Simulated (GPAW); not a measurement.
Cl:

```
Cl
1.0
     3.14500   -2.25000    0.00000
     3.14500    2.25000    0.00000
     0.00000    0.00000    8.21000
Cl
4
Direct
  0.37000 0.63000 0.40000
  0.13000 0.87000 0.90000
  0.63000 0.37000 0.60000
  0.87000 0.13000 0.10000
```

```yaml
Program: GPAW 26.7.0
Task: relaxation of cell and atoms
Functional: PBEsol
Dispersion: D3
Potentials_or_basis: PAW data sets generated in the run's folder for this functional
Cutoff: 600 eV
Basis: pw
k_mesh: 5 × 5 × 3
Occupations: fermi-dirac, width 0.05 eV
Spin: no spin polarisation
```

At the start: pressure -1.5 GPa; volume 29.05 Å³/atom.

Q: Where does the relaxation end?

A: Over 29 steps the energy falls by 37.8 meV/atom and the volume is 23.60 Å³/atom (-18.7 %); space group Cmce (No. 64, to 0.05 Å).

Step by step:
| step | energy change (eV) | largest force (eV/Å) | pressure (GPa) | volume (Å³) |
| --- | --- | --- | --- | --- |
| 1 | 0.0000 | 0.1162 | -1.45 | 116.19 |
| 2 | -0.0036 | 0.0840 | -1.29 | 115.86 |
| 3 | -0.0157 | 0.3566 | -0.58 | 113.85 |
| 4 | -0.0265 | 0.5164 | -0.21 | 111.85 |
| 5 | -0.0639 | 0.8755 | 1.09 | 103.06 |
| 6 | -0.0863 | 0.7143 | 1.28 | 99.14 |
| 7 | -0.1136 | 0.2164 | 0.23 | 98.26 |
| 8 | -0.1175 | 0.1002 | -0.28 | 98.64 |
| 9 | -0.1183 | 0.1118 | -0.36 | 98.27 |
| 10 | -0.1211 | 0.1714 | -0.50 | 97.35 |
| 11 | -0.1262 | 0.2423 | -0.57 | 95.62 |
| 12 | -0.1315 | 0.2422 | -0.43 | 93.66 |
| 13 | -0.1351 | 0.1516 | -0.16 | 93.04 |
| 14 | -0.1375 | 0.0280 | 0.12 | 93.33 |
| 15 | -0.1379 | 0.0222 | 0.14 | 93.55 |
| 16 | -0.1384 | 0.0328 | 0.16 | 93.75 |
| 17 | -0.1399 | 0.0662 | 0.19 | 94.22 |
| 18 | -0.1425 | 0.1016 | 0.21 | 94.86 |
| 19 | -0.1466 | 0.1087 | 0.16 | 95.62 |
| 20 | -0.1496 | 0.0602 | 0.06 | 95.93 |
| 21 | -0.1500 | 0.0230 | 0.00 | 95.72 |
| 22 | -0.1499 | 0.0094 | -0.04 | 95.36 |
| 23 | -0.1497 | 0.0184 | -0.05 | 95.16 |
| 24 | -0.1497 | 0.0244 | -0.05 | 95.02 |
| 25 | -0.1497 | 0.0359 | -0.06 | 94.70 |
| 26 | -0.1498 | 0.0455 | -0.06 | 94.35 |
| 27 | -0.1504 | 0.0456 | -0.05 | 94.06 |
| 28 | -0.1509 | 0.0265 | -0.03 | 94.17 |
| 29 | -0.1513 | 0.0037 | 0.00 | 94.41 |

Final structure:
```
Cl
1.0
     3.12666   -1.91502   -0.00003
     3.12666    1.91502    0.00003
     0.00000    0.00008    7.88386
Cl
4
Direct
  0.36741 0.63259 0.38781
  0.13269 0.86731 0.88784
  0.63259 0.36741 0.61219
  0.86731 0.13269 0.11216
```

Caveat: the real-space grid changes only in steps as the cell moves; the volume moved by over 15 % at a fixed basis, so the end points are rough.

Run time: the PBEsol+D3 cell relaxation behind this (4 atoms in its input) took 9.2 min (wall time) on one thread of Intel Xeon 6975P-C (Granite Rapids). The host was shared with other jobs.
